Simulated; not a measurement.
**CsAu: the effect of functional**

CsAu:

```
CELL_PARAMETERS angstrom
4.20045 0.00000 0.00000
0.00000 4.20045 0.00000
0.00000 0.00000 4.20045
ATOMIC_POSITIONS crystal
Au 0.00000 0.00000 0.00000
Cs 0.50000 0.50000 0.50000
```

The cell isn't the ideal one: volume scaled by 0.96.

Alike in all runs:

| Quantity | Value |
| --- | --- |
| Program | unnamed code |
| Task | single point |
| Potentials or basis | built-in PAW |
| k mesh | 6 × 6 × 6 |
| Occupations | fermi-dirac, width 0.05 eV |
| Spin | no spin polarisation |

```tsv
functional	cutoff	gap on the mesh (eV)	pressure (GPa)
LDA	420 eV (not typed: the program's choice for these potentials)	0.83	-1.8
PBE	420 eV (not typed: the program's choice for these potentials)	0.91	1.7
PBEsol	420 eV (not typed: the program's choice for these potentials)	?	?
r2SCAN	500 eV (not typed: the program's choice for these potentials)	1.25	0.8
```

Question: What does the run with functional PBEsol give?

Answer: gap on the mesh 0.83 eV; pressure -0.4 GPa.

Caveats: spin-orbit coupling is left out, which moves the levels of the heavy elements; the PAW data sets come from PBE, with cores solved anew for the run's functional, which leaves a small shift of forces and pressure (some runs).

A k mesh can miss the band edges.

Wall times with 2 atoms in the input: PBE single point, 0.97 s; LDA single point, 0.99 s; PBEsol single point, 1 s; r2SCAN single point, 2.6 s. They ran on 2 threads of Arm Neoverse V1. The times give a sense of scale, and aren't a controlled comparison. The hosts were shared with other jobs. The program was a development build.
